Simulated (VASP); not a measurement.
# ScAlN2: single point with PBE

The system is ScAlN2.

```
CELL_PARAMETERS angstrom
-2.19948 2.19948 4.19862
2.19948 -2.19948 4.19862
2.19948 2.19948 -4.19862
ATOMIC_POSITIONS crystal
Sc 0.99534 0.98330 0.98780
Sc 0.74584 0.24668 0.49786
Al 0.48808 0.49408 0.98464
Al 0.25467 0.74794 0.49623
N 0.74350 0.73575 0.99848
N 0.99839 0.50121 0.48220
N 0.26526 0.25391 0.99475
N 0.49693 0.99152 0.50193
```

The cell comes from a database or a generator and needn't be the stable form of this composition.

The cell isn't the ideal one: atoms moved at random, drawn with an rms of 0.05 Å.

| Item | Value |
| --- | --- |
| Program | VASP 6.6.1 |
| Task | single point |
| Functional | PBE |
| Potentials or basis | VASP PAW PBE potentials, release 64 (Sc_sv, Al, N) |
| Cutoff | 520 eV |
| k mesh | 9 × 9 × 9 |
| Occupations | fermi-dirac, width 0.05 eV |
| Spin | no spin polarisation |
| Further INCAR settings | ALGO = Normal; EDIFF = 1e-07; NBANDS = 34 |

```json
{"Pressure": "0.3 GPa", "Largest force": "0.906 eV/Å", "Band gap on the k mesh": "1.12 eV, direct"}
```

Forces in eV/Å, atoms in the order of the input:
```
Sc   0.384 -0.073  0.590
Sc  -0.327  0.086  0.198
Al  -0.146  0.432  0.179
Al   0.083 -0.125 -0.449
N   -0.009 -0.200 -0.414
N    0.080  0.569  0.591
N    0.114 -0.268  0.087
N   -0.179 -0.421 -0.783
```

Stress tensor (GPa, compression positive):
```
-0.14 -0.04  0.34
-0.04 -0.21  0.09
 0.34  0.09  1.26
```

Levels at points of the mesh, in eV from the valence-band top:
```tsv
k point	band 20	band 21	band 22	band 23	band 24	band 25	band 26	band 27	band 28	band 29
(0.00, 0.00, 0.00)	-1.25	-1.21	-0.38	-0.02	0.00	1.12	2.97	3.02	3.68	3.91
```

Wall time 15 min on 1 thread of Intel(R) Xeon(R) 6975P-C (Granite Rapids), on a shared host, peak memory 0.89 GiB.

Caveat: an odd mesh through Γ misses points on the zone boundary, where band edges often lie.
